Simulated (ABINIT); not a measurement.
The system is AlP.

```
P Al
1.0
     0.00000    2.72550    2.72550
     2.72550    0.00000    2.72550
     2.72550    2.72550    0.00000
P Al
1 1
Direct
  0.75000 0.75000 0.75000
  0.00000 0.00000 0.00000
```

Base run:

* Program: ABINIT 10.8.3 (patched build)
* Functional: PBE0
* Potentials or basis: SPMS NC PBE v1.0
* Cutoff: 381 eV
* k mesh: 6 × 6 × 6
* Occupations: fixed
* Spin: no spin polarisation

Its results: band gap on the k mesh 2.94 eV, indirect (least direct gap 4.96 eV); pressure 1.0 GPa.

Problem. The run is repeated on the same cell with these changes: functional from PBE0 to PBE. What comes out?

Solution. Band gap on the k mesh 1.57 eV, indirect (least direct gap 3.33 eV); pressure 2.5 GPa.

PBE0 gives the wider gap, since exact exchange removes part of the self-interaction.

Caveats: the potentials were made for another functional, which shifts forces and pressure (some runs).

A k mesh can miss the band edges.

Wall times with 2 atoms in the input: PBE single point, 0.96 s; PBE0 single point, 4.5 min. They ran on 8 MPI ranks of Arm Neoverse V2. Launch command: `mpirun --bind-to none -np 8 abinit run.abi > log 2>&1`. This isn't a like-for-like benchmark. The hosts were shared with other jobs, which can slow a run.
